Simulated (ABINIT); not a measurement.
The system is Mn3Si.

```
Mn Si
1.0
     0.00000    2.86100    2.86100
     2.86100    0.00000    2.86100
     2.86100    2.86100    0.00000
Mn Si
3 1
Cartesian
  4.2915 4.2915 4.2915
  1.4305 1.4305 1.4305
  2.8610 2.8610 2.8610
  0.0000 0.0000 0.0000
```

Program: ABINIT 10.8.3 (patched build). Alike in all runs: task single point; spin collinear, ferromagnetic start; cell as given; smearing fermi-dirac 0.05 eV. Hardware: 1 thread of Arm Neoverse V1 (shared host).

Problem. Order these runs on this cell by their wall time, lowest first.
A. level PBE; potentials or basis JTH PAW PBE v2.0; k mesh 3 × 3 × 3; cutoff (eV) 707; fine-grid cutoff 1306.15 eV; mesh quality coarse
B. level LDA; potentials or basis JTH PAW LDA v2.0; k mesh 5 × 5 × 5; cutoff (eV) 463; fine-grid cutoff 925.187 eV; mesh quality coarse
C. level LDA; potentials or basis JTH PAW LDA v2.0; k mesh 3 × 3 × 3; cutoff (eV) 463; fine-grid cutoff 925.187 eV; mesh quality coarse
D. level PBEsol; potentials or basis JTH PAW PBE v2.0; k mesh 6 × 6 × 6; cutoff (eV) 707; fine-grid cutoff 1306.15 eV; mesh quality not flagged

Solution. C (30 s), A (68 s), B (190 s), D (710 s).

Caveats: some runs use coarse meshes.
